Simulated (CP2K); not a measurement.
Runs of CP2K 2026.2 on GaAs. It takes space group F-43m (No. 216, cubic). Conventional cell: a = 5.654 Å, b = 5.654 Å, c = 5.654 Å, α = 90.00°, β = 90.00°, γ = 90.00°. Around As (site symmetry -43m) lie 4 Ga at 2.45 Å. Ga (site symmetry -43m) is surrounded by 4 As at 2.45 Å. 

```csv
level,cutoff radius of the dispersion sum (A),cutoff of the non-local correlation (Ry),gap on the mesh (eV),pressure (GPa)
PBE+D3,20,-,0.48,2.5
PBE,-,-,0.48,(b)
PBE+D4,20,-,0.48,0.9
PBE+D3(BJ)+ATM,20,-,0.48,1.6
PBE+rVV10,-,300,0.46,(a)
```

Alike in all rows: task single point; potentials or basis POTENTIAL_UZH As GTH-PBE-q5, Ga GTH-PBE-q13; TZVP-MOLOPT-PBE-GTH basis; no spin polarisation; cell as given; k mesh 8 × 8 × 8; smearing fermi-dirac 0.05 eV.

Estimate the missing entries.

(a) 3.2; (b) 4.0.

Caveats: the basis of atomic orbitals isn't converged, which shifts pressures, moduli and gaps; the run breaks the cell's symmetry a little (some runs).

A k mesh can miss the band edges, and the runs leave out spin-orbit coupling on As, Ga.

Time and hardware: 5 timed runs behind this (inputs of 2 atoms) took 44 to 56 s of wall time each (median 45 s), on one thread of Arm Neoverse V1. Among them: PBE single point, 44 s; PBE+D3 single point, 44 s; PBE+D4 single point, 45 s. Each time covers all that its run computed. The hosts were shared, so the times are rough.
